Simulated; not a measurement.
**PbF2, relaxed from a CdCl2-type start to space group Fm-3m (read at 0.02 Å)**

**What was measured.** A cell as deposited of cubic PbF2 (space group Fm-3m), temperature not stated, from the Crystallography Open Database (2011, doi:10.1127/0935-1221/2011/0023-2136), has a = 5.931 Å and 17.38 Å³/atom.

Computed with an electronic-structure code (plane waves, PAW, 420 eV cutoff): PBE, scalar-relativistic, no spin polarisation, Γ-centred 10×10×10 mesh, 0.05 eV Gaussian smearing. The datasets are the program's generated set soft_2.

```cif
data_structure
_symmetry_space_group_name_H-M 'P 1'
_symmetry_Int_Tables_number 1
_cell_length_a 4.2441
_cell_length_b 4.2441
_cell_length_c 4.2441
_cell_angle_alpha 59.971
_cell_angle_beta 59.971
_cell_angle_gamma 59.971
_cell_volume 54.02
loop_
_atom_site_label
_atom_site_type_symbol
_atom_site_fract_x
_atom_site_fract_y
_atom_site_fract_z
_atom_site_occupancy
Pb1 Pb 0.00000 0.00000 0.00000 1
F1 F 0.24995 0.24995 0.24995 1
F2 F 0.75005 0.75005 0.75005 1
```

The start was a prototype's sites filled with these elements; the Crystallography Open Database holds the compound in this structure.

The geometry was relaxed with PBE and stays fixed; the gap of the first row includes a band path, the others are on their meshes. A negative pressure means that the level wants a smaller cell.

```tsv
level	k-mesh	gap (eV)	P (GPa)	rough cost (core-min)
PBE	10×10×10	4.42	0.0	–
r²SCAN	10×10×10, 500 eV	4.95	-2.8	0.4
PBEsol	10×10×10	4.32	-3.5	0.12
HSE06	6×6×6	5.79	-1.6	1.1
LDA	10×10×10	4.26	-6.7	0.11
```

(1) And under PBE with spin–orbit coupling (10×10×10): gap, pressure?

Answer:

(1) Gap 4.04 eV, pressure -0.1 GPa; cost roughly 60 core-seconds.

**Why the levels differ.**

To first order a pressure P at this geometry moves the equilibrium volume by ΔV/V ≈ P/B0, with B0 = 66 GPa from PBE's equation of state: r²SCAN −2.81/66.5 = −4.2 %, about 17.2 Å³/atom; PBEsol −3.48/66.5 = −5.2 %, about 17.1 Å³/atom; LDA −6.72/66.5 = −10.1 %, about 16.2 Å³/atom; HSE06 −1.63/66.5 = −2.5 %, about 17.6 Å³/atom (from 18.01). These are estimates, not relaxations, and those over 6 % overshoot where the cell shrinks, since it stiffens.

The database's cell has 17.38 Å³/atom; among these estimates r²SCAN comes closest, with HSE06 about as close.

The pressures rise from LDA over PBEsol to PBE. The gradient terms favour an uneven density and so weaken the binding; PBEsol's are smaller than PBE's, and LDA has none.

Spin–orbit coupling narrows the gap on the mesh by 0.39 eV: it mixes and splits the levels near the band edges, and the outer parts move into the gap.

HSE06 widens the gap from 4.43 to 5.79 eV (meshes differ): its quarter of short-range exact exchange removes part of the self-interaction that holds occupied states too high in PBE.

**Against experiment.** PBE gives 6.001 Å and 18.01 Å³/atom, +3.6 % in volume (+1.2 % in length) from the database's cell. PBE usually overestimates volumes by a few per cent. The static lattice also lacks zero-point motion and thermal expansion, roughly 1.0 to 2.6 % in volume at 300 K (room temperature assumed) by Grüneisen's rule, γ·3k_BT/(B0·V0) with γ of 1 to 2.5, so its own overestimate is larger than the figure. Spin–orbit coupling, left out, also moves the volume of such heavy elements' compounds.

Semilocal functionals underestimate band gaps, commonly by a third or more.

The hybrid's mesh is coarser. The hybrid's pressure is less tightly converged. Pressures are a third of the stress tensor's trace; costs are rough, on shared cores (Arm Neoverse V1).
